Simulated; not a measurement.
Input and output for ZrAu$_{2}$: DFT, PBE, PAW with the program's default frozen-core files, scalar-relativistic. This run: cell and atoms relaxed.

The cell is Materials Project entry mp-1018103, used as a structure alone.

Command: `dft run input.yaml --threads 1 --pin off --max-ram 3072MiB --backend cpu --events-out ev --progress --plain --runs-dir out` It took 71 s on 1 thread of Intel(R) Xeon(R) Platinum 8223CL CPU @ 3.00GHz (Skylake/Cascade Lake), with other jobs on the host, peak memory 0.61 GiB.

```yaml
crystal:
  lattice:
    - [-1.78522135, 1.78522135, 4.41547012]
    - [1.78522135, -1.78522135, 4.41547012]
    - [1.78522135, 1.78522135, -4.41547012]
  atoms:
    - { symbol: Zr, position: [0.0, 0.0, 0.0] }
    - { symbol: Au, position: [0.66831812, 0.66831812, 0.0] }
    - { symbol: Au, position: [0.33168188, 0.33168188, 0.0] }
kpoints:
  mp_grid: { grid: [14, 14, 14] }
scf:
  occupations: { method: fermi_dirac, width: 0.05 }
hamiltonian:
  xc: pbe
  pseudopotentials: { kind: paw }
output:
  forces: true
  stress: true
relax:
  f_tol: 0.005
  max_steps: 50
  cell: {}
```

Output:

```
basis.fft_grid_basis auto: the FFT boxes are laid along the combinations [[1, 0, 1], [0, 1, 1], [0, 0, 1]] of the cell's own vectors, 3.570, 3.570 and 5.086 Å long. The dense box has 24×24×36 points. Along the cell's own vectors, as sized, it would have 36×36×36, 2.25 times as many. Of the 16 symmetry operations that the crystal satisfies within crystal.symmetry.tolerance (time reversal apart; of a slab, those that keep its plane) the dense box along the cell's own vectors carries 16, and the one as laid loses 12 of those. basis.fft_grid_basis: typed keeps the cell's own vectors: state it where this run's energies or levels are differenced outside the engine with another run's, or held beside a run that keeps those vectors.
Engine: dft
Pseudopotentials: kind: paw
Pseudopotential: Zr, paw, valence charge 12, recommended cutoff 420 eV (normal), Zr.paw
Pseudopotential: Au, paw, valence charge 19, recommended cutoff 420 eV (normal), Au.paw
Functional definition: PBE
  parameter kappa = 0.804
  parameter beta = 0.06672455060314922
  exchange = pbe_x(kappa = kappa, mu = beta*pi^2/3)
  correlation = pbe_c(beta = beta)
Crystal: 3 atoms, lattice volume = 56.289 Å³
Basis set: ecut = 420 eV, 1079 PW (Γ), FFT grids on a1+a3, a2+a3, a3, exchange–correlation on 48×48×72 points (8 copies of the dense FFT grid, shifted against one another)
Bands: 30, of which v1, the nominal top of the filled ones, is band 25 counted from 1 (24 counted from 0)
Symmetry: 16 space group operations
Space group: I4/mmm (ITA 139), of the structure as read, at distance tolerance 3.8e-5 Å
k-points: 244 of 2744
Non-local potential: Zr, projectors of the file, l = 0: 3, l = 1: 2, l = 2: 2, l = 3: 2
Non-local potential: Au, projectors of the file, l = 0: 3, l = 1: 2, l = 2: 2, l = 3: 1
PAW form: soft (Blöchl's): semilocal exchange-correlation on the pseudo side does not see the compensation charge
PAW one-centre angular grid: Zr, 590 points (default); XC on 64 Gauss nodes
PAW one-centre angular grid: Au, 590 points (default); XC on 64 Gauss nodes
Initial density: superposition of atomic densities (neutral atoms: chi_scale 0, normalization atom), corrected by the library's trained network
Initial wavefunctions: pseudopotential atomic-orbital guess
Functional: x = pbe(κ = 0.804, μ = 0.2195149727645171), c = pbe(β = 0.06672455060314922)
SCF iter   1: F=—  HF=-30484.314712 eV  |F-HF|=—  |Δ(HF+E_count)|=         —  Δρ=6.73e-3  dr2=3.13e-2  ethr=1.77e-3  ⟨swp⟩=4.6  Hψ=24487  notcnv=0
preconditioner: auto → Kerker (q_TF=auto, 2.675 Å⁻¹)  [metal: Δε(μ)=0.003 eV  Ē_g=11.148 eV  σ=0.050 eV  W_gap=0.02  n_scr=14 (ndim 8)  ℏωp=28.0 eV  f_vac=0.000  D(μ)=1.71/eV (n_scr^D=10)]
SCF iter   2: F=—  HF=-30484.312332 eV  |F-HF|=—  |Δ(HF+E_count)|=   2.38e-3  Δρ=3.80e-3  dr2=1.10e-2  ethr=6.26e-5  ⟨swp⟩=1.0  Hψ=9275  notcnv=0
SCF iter   3: F=—  HF=-30484.310441 eV  |F-HF|=—  |Δ(HF+E_count)|=   1.89e-3  Δρ=7.33e-4  dr2=5.27e-4  ethr=2.20e-5  ⟨swp⟩=2.9  Hψ=11328  notcnv=0
SCF iter   4: F=—  HF=-30484.310360 eV  |F-HF|=—  |Δ(HF+E_count)|=   8.08e-5  Δρ=2.98e-4  dr2=5.12e-5  ethr=1.05e-6  ⟨swp⟩=2.4  Hψ=9915  notcnv=0
SCF iter   5: F=—  HF=-30484.310350 eV  |F-HF|=—  |Δ(HF+E_count)|=   1.07e-5  Δρ=6.49e-5  dr2=2.35e-6  ethr=1.02e-7  ⟨swp⟩=2.2  Hψ=10774  notcnv=0
SCF iter   6: F=—  HF=-30484.310350 eV  |F-HF|=—  |Δ(HF+E_count)|=   1.74e-7  Δρ=1.35e-5  dr2=1.03e-7  ethr=4.70e-9  ⟨swp⟩=2.0  Hψ=10357  notcnv=0
SCF iter   7: F=-30484.310350 eV  HF=-30484.310350 eV  |F-HF|=1.12e-9  |Δ(HF+E_count)|=   4.53e-9  Δρ=3.37e-6  dr2=6.96e-9  ethr=2.00e-10  ⟨swp⟩=4.0  Hψ=23431  notcnv=0
SCF 1 converged in 7 iterations: F = -30484.310350 eV  dr2 = 6.96e-9
  greatest PAW one-centre occupation: 1.000 electrons in one spin orbital (limit 2), on the Au atom at site 2 (counted from 0), in its partial waves of l = 0
relax step   1: F+E_penalty+E_count = -30484.31034985 eV  Δ(F+E_penalty+E_count) = +0.000e0 eV  max|allowed force component| = 2.150e-2 eV/Å  Δτ_max = 0.0000 Å  P = +2.403 GPa  Ω = 56.289 Å³  (7 SCF iters, dr2 threshold 1.00e-7 eV, accepted)
Crystal: 3 atoms, lattice volume = 59.419 Å³
Basis set: ecut = 420 eV, 1171 PW (Γ), FFT grids on a1+a3, a2+a3, a3, exchange–correlation on 48×48×72 points (8 copies of the dense FFT grid, shifted against one another)
Initial density: handed on by an earlier stage of this run
Initial wavefunctions: those handed on with the density
iter 1 solved again at ethr=5.20e-4 eV; its pass at ethr=3.10e-3 eV (dr2=2.60e-1 eV) is discarded
SCF iter   1: F=—  HF=-30484.333339 eV  |F-HF|=—  |Δ(HF+E_count)|=         —  Δρ=1.28e-2  dr2=2.62e-1  ethr=5.20e-4  ⟨swp⟩=1.0  Hψ=34401  notcnv=0
preconditioner: auto → Kerker (q_TF=auto, 2.651 Å⁻¹)  [metal: Δε(μ)=0.001 eV  Ē_g=6.735 eV  σ=0.050 eV  W_gap=0.01  n_scr=14 (ndim 8)  ℏωp=24.6 eV  f_vac=0.000  D(μ)=2.04/eV (n_scr^D=14)]
SCF iter   2: F=—  HF=-30484.287548 eV  |F-HF|=—  |Δ(HF+E_count)|=   4.58e-2  Δρ=4.51e-3  dr2=3.50e-2  ethr=5.20e-4  ⟨swp⟩=2.0  Hψ=8722  notcnv=0
SCF iter   3: F=—  HF=-30484.281307 eV  |F-HF|=—  |Δ(HF+E_count)|=   6.24e-3  Δρ=1.81e-3  dr2=3.12e-3  ethr=6.99e-5  ⟨swp⟩=1.4  Hψ=9355  notcnv=0
SCF iter   4: F=—  HF=-30484.280715 eV  |F-HF|=—  |Δ(HF+E_count)|=   5.92e-4  Δρ=3.58e-4  dr2=1.37e-4  ethr=6.24e-6  ⟨swp⟩=2.1  Hψ=11465  notcnv=0
SCF iter   5: F=—  HF=-30484.280682 eV  |F-HF|=—  |Δ(HF+E_count)|=   3.35e-5  Δρ=8.70e-5  dr2=7.24e-6  ethr=2.74e-7  ⟨swp⟩=2.8  Hψ=12581  notcnv=0
SCF iter   6: F=-30484.280681 eV  HF=-30484.280681 eV  |F-HF|=1.82e-8  |Δ(HF+E_count)|=   6.28e-7  Δρ=2.23e-5  dr2=2.30e-7  ethr=6.00e-10  ⟨swp⟩=3.1  Hψ=29578  notcnv=0
SCF 2 converged in 6 iterations: F = -30484.280681 eV  dr2 = 2.30e-7
relax step   2: F+E_penalty+E_count = -30484.28068121 eV  Δ(F+E_penalty+E_count) = +2.967e-2 eV  max|allowed force component| = 4.992e-2 eV/Å  Δτ_max = 0.0021 Å  P = -5.002 GPa  Ω = 59.419 Å³  energy of the carried Pulay correction = -9.591e-4 eV  (6 SCF iters, dr2 threshold 3.00e-7 eV, rejected (line search))
Crystal: 3 atoms, lattice volume = 57.287 Å³
Basis set: ecut = 420 eV, 1083 PW (Γ), FFT grids on a1+a3, a2+a3, a3, exchange–correlation on 48×48×72 points (8 copies of the dense FFT grid, shifted against one another)
iter 1 solved again at ethr=2.26e-4 eV; its pass at ethr=3.10e-3 eV (dr2=1.13e-1 eV) is discarded
SCF iter   1: F=—  HF=-30484.338728 eV  |F-HF|=—  |Δ(HF+E_count)|=         —  Δρ=8.61e-3  dr2=1.09e-1  ethr=2.26e-4  ⟨swp⟩=1.0  Hψ=33092  notcnv=0
preconditioner: auto → Kerker (q_TF=auto, 2.667 Å⁻¹)  [metal: Δε(μ)=0.010 eV  Ē_g=6.600 eV  σ=0.050 eV  W_gap=0.05  n_scr=14 (ndim 8)  ℏωp=25.0 eV  f_vac=0.000  D(μ)=1.79/eV (n_scr^D=10)]
[... lines left out ...]
Basis set: ecut = 420 eV, 1083 PW (Γ), FFT grids on a1+a3, a2+a3, a3, exchange–correlation on 50×50×72 points (8 copies of the dense FFT grid, shifted against one another)
Initial wavefunctions: pseudopotential atomic-orbital guess (no wavefunctions were taken with the density)
iter 1 solved again at ethr=8.05e-9 eV; its pass at ethr=3.10e-3 eV (dr2=4.03e-6 eV) is discarded
SCF iter   1: F=—  HF=-30484.317337 eV  |F-HF|=—  |Δ(HF+E_count)|=         —  Δρ=1.59e-4  dr2=4.42e-7  ethr=8.05e-9  ⟨swp⟩=3.7  Hψ=46860  notcnv=0
preconditioner: auto → Kerker (q_TF=auto, 2.668 Å⁻¹)  [metal: Δε(μ)=0.007 eV  Ē_g=6.756 eV  σ=0.050 eV  W_gap=0.04  n_scr=14 (ndim 8)  ℏωp=25.0 eV  f_vac=0.000  D(μ)=1.85/eV (n_scr^D=10)]
SCF iter   2: F=—  HF=-30484.317375 eV  |F-HF|=—  |Δ(HF+E_count)|=   3.85e-5  Δρ=8.12e-5  dr2=1.27e-7  ethr=8.84e-10  ⟨swp⟩=1.0  Hψ=7320  notcnv=0
SCF iter   3: F=—  HF=-30484.317388 eV  |F-HF|=—  |Δ(HF+E_count)|=   1.24e-5  Δρ=1.96e-6  dr2=4.09e-9  ethr=2.55e-10  ⟨swp⟩=2.2  Hψ=13471  notcnv=0
SCF iter   4: F=—  HF=-30484.317388 eV  |F-HF|=—  |Δ(HF+E_count)|=  2.51e-10  Δρ=8.33e-7  dr2=4.72e-10  ethr=8.17e-12  ⟨swp⟩=2.0  Hψ=8539  notcnv=0
SCF iter   5: F=-30484.317388 eV  HF=-30484.317388 eV  |F-HF|=7.28e-12  |Δ(HF+E_count)|=  3.64e-11  Δρ=2.05e-7  dr2=2.85e-11  ethr=1.00e-12  ⟨swp⟩=4.4  Hψ=37838  notcnv=0
SCF 5 converged in 5 iterations: F = -30484.317388 eV  dr2 = 2.85e-11
relax step   5: F+E_penalty+E_count = -30484.31738756 eV  Δ(F+E_penalty+E_count) = -2.794e-4 eV  max|allowed force component| = 9.890e-4 eV/Å  Δτ_max = 0.0000 Å  P = -0.015 GPa  Ω = 57.215 Å³  stress off target by 3.38e-2 GPa  SCF on the basis re-selected at this cell (its energy is not comparable with the rows above)  (5 SCF iters)
basis re-selected at this cell: Δ(F+E_penalty+E_count) = -2.794e-4 eV, ΔP = -0.002 GPa vs the last step (what re-selecting the basis moved, of the pressure what is left beyond the Pulay correction that the steps carried, after the strain that the cell walked since its last selection, with what the two solves' SCF thresholds leave and, on support functions, any second-order correction that the steps lacked; it is no measure of the basis error at this ecutwfc). The dense FFT grid was sized anew with the basis: this SCF ran on 25×25×36 points, the steps before it on 24×24×36, so part of this shift can come from that change (see relax.cell in the input reference). This SCF's stress stands 3.38e-2 GPa from its target on what of the cell is left free (relax.cell.stress_tol is 5.00e-2 GPa) and its largest allowed force component is 9.89e-4 eV/Å (relax.f_tol is 5.00e-3 eV/Å): within both
SCF converged after 5 iterations
Free energy (F): -30484.317388 eV
Harris-Foulkes:  -30484.317388 eV  (|F-HF|=7.28e-12)
Internal energy: -30484.302428 eV  (E = F + TS)
E sigma→0 (E₀):  -30484.309908 eV
Entropy (-TS):   -0.014960 eV (-4.987 meV/atom)
Fermi energy:    18.622276 eV
--- Per-component energies (eV) ---
  E_band       = -578.927883
  E_kinetic    = 1540.349482
  E_local      = -4521.241451  (includes V_loc(G=0)·N_el)
  E_nonlocal   = 221.635118
  E_hartree    = 1861.812236
  E_xc         = -619.542419
  E_vxc        = -743.889081  (∫ρ·V_xc dr)
  E_paw        = -22364.159227  (= ΣΔE_a)
  E_vpaw       = -799.409177  (= ΣTr[D̂ρ^β])
  E_aug_tail   = 0.002793  (compensation charges beyond the density's cutoff)
  E_ewald      = -6603.158961
  E_smearing   = -0.014960  (= −TS)
  E_closure    = 0.000000  (closes the sum)
  Σ components = -30484.317388   (vs F -30484.317388, Δ=0.00e0)
--- Forces (eV/Å), atoms counted from 1 ---
  atom   1  Zr     0.00000000     0.00000000     0.00000000
  atom   2  Au     0.00000000     0.00000000    -0.00098905
  atom   3  Au     0.00000000     0.00000000     0.00098905
  max |Σ_I F_I| component: 3.04e-18 eV/Å
--- Stress (GPa, compression-positive) ---
       -0.005128       0.000000      -0.000000
        0.000000      -0.005128       0.000000
        0.000000      -0.000000      -0.033841
  P = ⅓ Tr σ = -0.0147 GPa (-0.147 kbar)
--- Relaxed structure (4 steps of the walk, 3 accepted, 1 SCFs on fresh bases) ---
  F+E_penalty+E_count = -30484.31738756 eV   max|allowed force component| = 9.890e-4 eV/Å   (the final SCF, on the basis selected at the relaxed cell)
  cell:  # Å, volume = 57.2152 Å³
    - [-1.7977694755163112, 1.7977694755163112, 4.425713919145569]
    - [1.7977694755163112, -1.7977694755163112, 4.425713919145569]
    - [1.7977694755163112, 1.7977694755163112, -4.425713919145569]
  atoms:
    - { symbol: Zr, position: [-2.046218830271664e-21, -2.0462188302716536e-21, 4.284370624040738e-36] }
    - { symbol: Au, position: [0.6679470468789735, 0.6679470468789735, -2.2036980599991453e-35] }
    - { symbol: Au, position: [0.3320529531210263, 0.3320529531210263, -6.354201824734703e-36] }
```

Next run, as changes to the input before:

```diff
   lattice:
-    - [-1.78522135, 1.78522135, 4.41547012]
-    - [1.78522135, -1.78522135, 4.41547012]
-    - [1.78522135, 1.78522135, -4.41547012]
+    - [-1.7977694755, 1.7977694755, 4.4257139192]
+    - [1.7977694755, -1.7977694755, 4.4257139192]
+    - [1.7977694755, 1.7977694755, -4.4257139192]
   atoms:
-    - { symbol: Au, position: [0.66831812, 0.66831812, 0.0] }
-    - { symbol: Au, position: [0.33168188, 0.33168188, 0.0] }
+    - { symbol: Au, position: [0.6679470469, 0.6679470469, 0.0] }
+    - { symbol: Au, position: [0.3320529531, 0.3320529531, 0.0] }
 kpoints:
   stress: true
-relax:
-  f_tol: 0.005
-  max_steps: 50
-  cell: {}
+  eigenvalues: true
+  populations: true
```

Results part of the output:

```
SCF 1 converged in 7 iterations: F = -30484.317388 eV  dr2 = 7.52e-9
  greatest PAW one-centre occupation: 1.000 electrons in one spin orbital (limit 2), on the Au atom at site 2 (counted from 0), in its partial waves of l = 0
SCF converged after 7 iterations
Free energy (F): -30484.317388 eV
Harris-Foulkes:  -30484.317388 eV  (|F-HF|=1.23e-9)
Internal energy: -30484.302428 eV  (E = F + TS)
E sigma→0 (E₀):  -30484.309908 eV
Entropy (-TS):   -0.014960 eV (-4.987 meV/atom)
Fermi energy:    18.622268 eV
--- Per-component energies (eV) ---
  E_band       = -578.927858
  E_kinetic    = 1540.349410
  E_local      = -4521.240531  (includes V_loc(G=0)·N_el)
  E_nonlocal   = 221.634948
  E_hartree    = 1861.811427
  E_xc         = -619.542426
  E_vxc        = -743.889092  (∫ρ·V_xc dr)
  E_paw        = -22364.159089  (= ΣΔE_a)
  E_vpaw       = -799.409153  (= ΣTr[D̂ρ^β])
  E_aug_tail   = 0.002793  (compensation charges beyond the density's cutoff)
  E_ewald      = -6603.158961
  E_smearing   = -0.014960  (= −TS)
  E_closure    = -0.000000  (closes the sum)
  Σ components = -30484.317388   (vs F -30484.317388, Δ=0.00e0)
--- Forces (eV/Å), atoms counted from 1 ---
  atom   1  Zr    -0.00000000     0.00000000     0.00000000
  atom   2  Au     0.00000000     0.00000000    -0.00097139
  atom   3  Au     0.00000000    -0.00000000     0.00097139
  max |Σ_I F_I| component: 1.08e-19 eV/Å
--- Stress (GPa, compression-positive) ---
       -0.005220       0.000000       0.000000
        0.000000      -0.005220       0.000000
        0.000000      -0.000000      -0.033762
  P = ⅓ Tr σ = -0.0147 GPa (-0.147 kbar)
--- Band table (eV; the first three rows and the last of 244) ---
  k-point 0: bands = ["-87.8431", "-87.8356", "-39.3475", "-39.2735", "-39.2449", "-39.2449", "-39.1865", "-39.1865", "-31.1846", "-9.2325", "-9.1098", "-9.1098", "9.5152", "12.3548", "12.9062", "12.9686", "13.1701", "13.4914", "13.6543", "13.6543", "13.8269", "13.8269", "14.9324", "16.6058", "18.6303", "18.9133", "18.9133", "20.1066", "21.0321", "25.0104"]
  k-point 1: bands = ["-87.8429", "-87.8358", "-39.3472", "-39.2770", "-39.2455", "-39.2391", "-39.1897", "-39.1864", "-31.1834", "-9.2305", "-9.1187", "-9.1176", "9.6691", "12.3943", "12.8787", "12.9610", "13.1220", "13.3805", "13.6273", "13.6575", "13.7918", "13.9887", "14.8867", "16.7170", "18.6336", "18.6624", "18.8479", "20.8052", "20.9819", "25.0628"]
  k-point 2: bands = ["-87.8425", "-87.8362", "-39.3462", "-39.2827", "-39.2475", "-39.2268", "-39.1989", "-39.1862", "-31.1801", "-9.2252", "-9.1429", "-9.1394", "10.0974", "12.5099", "12.6770", "12.8995", "13.1784", "13.2529", "13.5467", "13.6703", "13.7113", "14.2450", "14.8799", "16.9793", "18.4061", "18.6431", "18.7883", "20.7300", "22.1350", "24.3841"]
  k-point 243: bands = ["-87.8419", "-87.8369", "-39.3145", "-39.3074", "-39.2484", "-39.2484", "-39.1830", "-39.1830", "-31.1823", "-9.2484", "-9.1077", "-9.1077", "11.2231", "11.7404", "11.8589", "12.5434", "13.1204", "13.1204", "13.1705", "14.2166", "14.2166", "14.2478", "14.5348", "15.2526", "18.4880", "20.5221", "20.5221", "20.6315", "21.1644", "22.7731"]
--- Löwdin populations: 3 sites ---
  site symbol       q [e]
     0     Zr     12.0569
     1     Au     18.6944
     2     Au     18.6944
  spilling = 0.011085 (of n_electrons = 50.000000)
```

Spin–orbit coupling is left out, which matters for the heavy atoms.
